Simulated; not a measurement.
Write the native input for the program that does the following.

* Task: density of states
* Functional: LDA
* Potentials or basis: built-in PAW
* Cutoff: 420 eV (not typed: the program's choice for these potentials)
* k mesh: 7 × 7 × 7
* Occupations: fermi-dirac, width 0.05 eV
* Spin: no spin polarisation

YSi:

```xyz
4
Lattice="2.1433 -5.2838 0.0000 2.1433 5.2838 0.0000 0.0000 0.0000 3.8337" Properties=species:S:1:pos:R:3 pbc="T T T"
Y     2.1433   -3.7977    0.9584
Y     2.1433    3.7977    2.8752
Si    2.1433   -0.7981    0.9584
Si    2.1433    0.7981    2.8752
```

The cell is a database's computed one.

One way to write it, as run:

input.yaml

```yaml
crystal:
  lattice:
    - [2.1432990152, -5.2837738283, 0.0]
    - [2.1432990152, 5.2837738283, 0.0]
    - [0.0, 0.0, 3.83365494]
  atoms:
    - { symbol: "Y", position: [0.85937218, 0.14062782, 0.25] }
    - { symbol: "Y", position: [0.14062782, 0.85937218, 0.75] }
    - { symbol: Si, position: [0.57552388, 0.42447612, 0.25] }
    - { symbol: Si, position: [0.42447612, 0.57552388, 0.75] }
hamiltonian:
  xc: lda
  pseudopotentials: { kind: paw }
kpoints:
  mp_grid: { grid: [7, 7, 7] }
scf:
  occupations: { method: fermi_dirac, width: 0.05 }
  n_extra_bands: 10
output:
  forces: true
  stress: true
  eigenvalues: true
  dos: { projected: false, de: 0.05, nscf_kmesh: { grid: [11, 11, 11] } }
  write_density: true
  write_potential: true
  elf: true
  volumetric_format: npy
```

Potentials or basis: built-in PAW.

The run is started by

```sh
$ dft run input.yaml --threads 2 --pin off --max-ram 5120MiB --backend cpu --events-out ev --progress --plain --runs-dir out
```

Results of the run:

* Pressure: -4.8 GPa
* Largest force: 0.098 eV/Å
* Band gap on the k mesh: none (metal or under the smearing width)
* Density of states at the Fermi level: 2.28 states/eV per cell

Caveat: the PAW data sets come from PBE, with cores solved anew for the run's functional, which leaves a small shift of forces and pressure.

Wall time 23 s on 2 threads of AMD EPYC (Zen 3) (shared host), peak memory 0.54 GiB.
